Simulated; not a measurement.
Clamped-ion strain scan in Co2Ge

Theory: DFT PBEsol, scalar-relativistic, plane waves, PAW. The runs took a 420 eV cutoff, a Γ-centred 12×12×10 mesh and Gaussian smearing (0.15 eV). No spin polarisation. A magnetic state may lie lower. Energies are free energies at this smearing, counted from the undisturbed cell; pressure is positive in compression.

The starting cell (relaxed at this level; with this scan's settings it stands at 0.1 GPa; it needn't be the usual structure):

```
Co Ge
1.0
     3.94742    0.00000    0.00000
    -1.97371    3.41856    0.00000
     0.00000    0.00000    4.93151
Co Ge
4 2
Direct
  0.66667 0.33333 0.25000
  0.00000 0.00000 0.50000
  0.00000 0.00000 0.00000
  0.33333 0.66667 0.75000
  0.33333 0.66667 0.25000
  0.66667 0.33333 0.75000
```

The cell is strained by ε times the Voigt pattern (0, 0, 0, 0, 1, 0) (xx, yy, zz, yz, xz, xy; engineering shear) with fractional coordinates fixed. The cell is metallic on the mesh throughout.

```tsv
ε	ΔE (meV/atom)
-0.1500	38.2
-0.0750	9.0
0.0000	0.0
0.0375	2.2
0.1125	20.9
```

**Question.** Predict the stress summed along the pattern (GPa, tension positive) at each point.

**Answer.**
```csv
ε,"stress summed along the pattern (GPa, tension positive)"
-0.1500,-7.48
-0.0750,-3.55
0.0000,0.00
0.0375,1.71
0.1125,5.49
```

Cost: 5 runs of about 2.8 core-minutes in all, on Intel Xeon 6975P-C (Granite Rapids) (shared hosts).